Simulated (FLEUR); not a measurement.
Runs of FLEUR MaX-R8.1 (later development tree) on MnIr. It takes space group P4/mmm (No. 123, tetragonal). Conventional cell: a = 2.726 Å, b = 2.726 Å, c = 3.643 Å, α = 90.00°, β = 90.00°, γ = 90.00°. Ir (site symmetry 4/mmm) is surrounded by 8 Mn at 2.65 Å and 4 Ir at 2.73 Å. Mn (site symmetry 4/mmm) is surrounded by 8 Ir at 2.65 Å and 4 Mn at 2.73 Å. 

```csv
task,level,spin,U,k mesh,gmax,muffin-tin radii,local orbitals a species,max iterations,mixing factor,kmax,gap on the mesh (eV),moment (μB)
density of states,PBEsol+U,"collinear, ferromagnetic start","Ir d U = 4 eV, Mn d U = 4 eV",8 × 8 × 6,14.7 1/bohr,"Ir 2.36, Mn 2.06 bohr","Ir 6, Mn 4",100,0.05,4.76 1/bohr,none,3.85
density of states,PBEsol+U,"collinear, ferromagnetic start","Ir d U = 5 eV, Mn d U = 5 eV",8 × 8 × 6,14.7 1/bohr,"Ir 2.36, Mn 2.06 bohr","Ir 6, Mn 4",100,0.05,4.76 1/bohr,none,3.91
density of states,PBEsol+U,"collinear, ferromagnetic start","Ir d U = 0.0 eV, Mn d U = 0.0 eV",8 × 8 × 6,14.7 1/bohr,"Ir 2.36, Mn 2.06 bohr","Ir 6, Mn 4",100,0.05,4.76 1/bohr,none,1.46
density of states,PBEsol+U,"collinear, ferromagnetic start","Ir d U = 3 eV, Mn d U = 3 eV",8 × 8 × 6,14.7 1/bohr,"Ir 2.36, Mn 2.06 bohr","Ir 6, Mn 4",100,0.05,4.76 1/bohr,none,(a)
```

Alike in all rows: potentials or basis all-electron, FLAPW; cell as given; smearing fermi-dirac 0.05 eV.

Estimate the missing entries.

(a) 3.64.

Caveats: the U is typed as a test and isn't derived for this compound.

A k mesh can miss the band edges, and the runs leave out spin-orbit coupling on Ir.

A gap of «none» marks a metal or a gap under the smearing width.

Timing: 4 timed runs behind this (inputs of 2 atoms) took 3.3 to 7.8 min of wall time each, on one thread of Arm Neoverse V2. Launch command: `inpgen -f crystal.txt -profile fastHighL; fleur_MPI; fleur_MPI (dos)`. The hosts were shared with other jobs.
